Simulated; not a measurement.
A plane-wave DFT run (scalar-relativistic PAW potentials unless the input names others): input and command.

```yaml
crystal:
  lattice:
    - [3.0234565508, 0.0, 0.0]
    - [0.0, 3.0234565508, 0.0]
    - [0.0508084391, 0.0, 3.3872292748]
  atoms:
    - { symbol: Ta, position: [0.5, 0.5, 0.5] }
    - { symbol: Ru, position: [0.0, 0.0, 0.0] }
basis:
  ecutwfc: 420
kpoints:
  mp_grid: { grid: [18, 18, 16] }
hamiltonian:
  xc: pbesol
scf:
  occupations: { method: gaussian, width: 0.1 }
  mixing: { algorithm: anderson, beta: 0.005, ndim: 1 }
  max_iter: 75
output:
  forces: true
  eigenvalues: true
  stress: true
```

```bash
dft run input.yaml --threads 1 --pin off --max-ram 2560MiB --backend cpu --events-out ev --progress --plain --runs-dir out
```

Abridged log:
```
Pseudopotentials: kind: paw
Pseudopotential: Ta, paw, valence charge 13, recommended cutoff 420 eV (normal)
Pseudopotential: Ru, paw, valence charge 16, recommended cutoff 420 eV (normal)
Functional definition: PBEsol
Crystal: 2 atoms, lattice volume = 30.964 Å³
Basis set: ecut = 420 eV, 599 PW (Γ), exchange–correlation on 48×48×48 points (8 copies of the dense FFT grid, shifted against one another)
Bands: 19, of which v1, the nominal top of the filled ones, is band 15 counted from 1 (14 counted from 0)
Symmetry: 4 space group operations
Space group: P2/m (ITA 10), of the structure as read, at distance tolerance 3.1e-5 Å
k-points: 1460 of 5184
Initial density: superposition of atomic densities (neutral atoms: chi_scale 0, normalization atom), corrected by the library's trained network
Initial wavefunctions: pseudopotential atomic-orbital guess
Functional: x = pbesol(κ = 0.804, μ = 0.12345679), c = pbesol(β = 0.046)
SCF iter   1: F=—  HF=-15623.594606 eV  |F-HF|=—  |Δ(HF+E_count)|=         —  Δρ=9.45e-3  dr2=3.20e-2  ethr=1.77e-3  ⟨swp⟩=5.0  Hψ=116604  notcnv=0
SCF iter   2: F=—  HF=-15623.595356 eV  |F-HF|=—  |Δ(HF+E_count)|=   7.50e-4  Δρ=9.37e-3  dr2=3.16e-2  ethr=1.10e-4  ⟨swp⟩=1.1  Hψ=39631  notcnv=0
SCF iter   3: F=—  HF=-15623.595298 eV  |F-HF|=—  |Δ(HF+E_count)|=   5.82e-5  Δρ=9.28e-3  dr2=3.08e-2  ethr=1.09e-4  ⟨swp⟩=1.0  Hψ=27400  notcnv=0
SCF iter   4: F=—  HF=-15623.595183 eV  |F-HF|=—  |Δ(HF+E_count)|=   1.15e-4  Δρ=9.17e-3  dr2=3.00e-2  ethr=1.06e-4  ⟨swp⟩=1.0  Hψ=27400  notcnv=0
SCF iter   5: F=—  HF=-15623.595070 eV  |F-HF|=—  |Δ(HF+E_count)|=   1.13e-4  Δρ=9.07e-3  dr2=2.93e-2  ethr=1.04e-4  ⟨swp⟩=1.0  Hψ=27400  notcnv=0
SCF iter   6: F=—  HF=-15623.594962 eV  |F-HF|=—  |Δ(HF+E_count)|=   1.09e-4  Δρ=8.97e-3  dr2=2.85e-2  ethr=1.01e-4  ⟨swp⟩=1.0  Hψ=27400  notcnv=0
SCF iter   7: F=—  HF=-15623.594856 eV  |F-HF|=—  |Δ(HF+E_count)|=   1.06e-4  Δρ=8.87e-3  dr2=2.78e-2  ethr=9.83e-5  ⟨swp⟩=1.0  Hψ=27400  notcnv=0
SCF iter   8: F=—  HF=-15623.594753 eV  |F-HF|=—  |Δ(HF+E_count)|=   1.03e-4  Δρ=8.77e-3  dr2=2.70e-2  ethr=9.57e-5  ⟨swp⟩=1.0  Hψ=27400  notcnv=0
   ...
SCF iter  68: F=—  HF=-15623.591612 eV  |F-HF|=—  |Δ(HF+E_count)|=   3.07e-5  Δρ=4.80e-3  dr2=6.31e-3  ethr=2.22e-5  ⟨swp⟩=1.0  Hψ=27400  notcnv=0
SCF iter  69: F=—  HF=-15623.591589 eV  |F-HF|=—  |Δ(HF+E_count)|=   2.27e-5  Δρ=4.76e-3  dr2=6.18e-3  ethr=2.18e-5  ⟨swp⟩=1.0  Hψ=27400  notcnv=0
SCF iter  70: F=—  HF=-15623.591566 eV  |F-HF|=—  |Δ(HF+E_count)|=   2.35e-5  Δρ=4.71e-3  dr2=6.04e-3  ethr=2.13e-5  ⟨swp⟩=1.0  Hψ=27400  notcnv=0
SCF iter  71: F=—  HF=-15623.591543 eV  |F-HF|=—  |Δ(HF+E_count)|=   2.31e-5  Δρ=4.67e-3  dr2=5.91e-3  ethr=2.08e-5  ⟨swp⟩=1.0  Hψ=27400  notcnv=0
SCF iter  72: F=—  HF=-15623.591520 eV  |F-HF|=—  |Δ(HF+E_count)|=   2.26e-5  Δρ=4.63e-3  dr2=5.79e-3  ethr=2.04e-5  ⟨swp⟩=1.0  Hψ=27400  notcnv=0
SCF iter  73: F=—  HF=-15623.591500 eV  |F-HF|=—  |Δ(HF+E_count)|=   2.05e-5  Δρ=4.59e-3  dr2=5.67e-3  ethr=2.00e-5  ⟨swp⟩=1.7  Hψ=65068  notcnv=0
SCF iter  74: F=—  HF=-15623.591478 eV  |F-HF|=—  |Δ(HF+E_count)|=   2.11e-5  Δρ=4.55e-3  dr2=5.55e-3  ethr=1.95e-5  ⟨swp⟩=1.0  Hψ=60980  notcnv=0
SCF iter  75: F=—  HF=-15623.591478 eV  |F-HF|=—  |Δ(HF+E_count)|=   5.63e-7  Δρ=4.51e-3  dr2=5.43e-3  ethr=1.91e-5  ⟨swp⟩=1.2  Hψ=64280  notcnv=0
```

Task: What should be changed?

Result: The fault is mixing far too weak (scf.mixing: not typed → {"algorithm": "anderson", "beta": 0.005, "ndim": 1}, the first being the value of the sound run). Setting it back cures it. The log, from which this was withheld above, says: «Error: did not converge after 75 iterations: dr2 = 5.43e-3 (threshold 1.00e-7), under the density mixer `anderson`; raise `scf.max_iter`, which need not help a stalled SCF, or adjust the mixing (`scf.mixing`) or, under a smearing, its width (`scf.occupations.width`, in either direction: another width is another result); this SCF holds its density and magnetisation to the symmetry operations that it keeps …» The run stopped without converging. A reference run from the same start on usual settings converged with pressure 0.09 GPa, largest force 0.000 eV/Å, no gap on the mesh.

The run took 2.4 min on 1 thread of Intel(R) Xeon(R) Platinum 8375C CPU @ 2.90GHz (Ice Lake), with other jobs on the host, peak memory 0.87 GiB.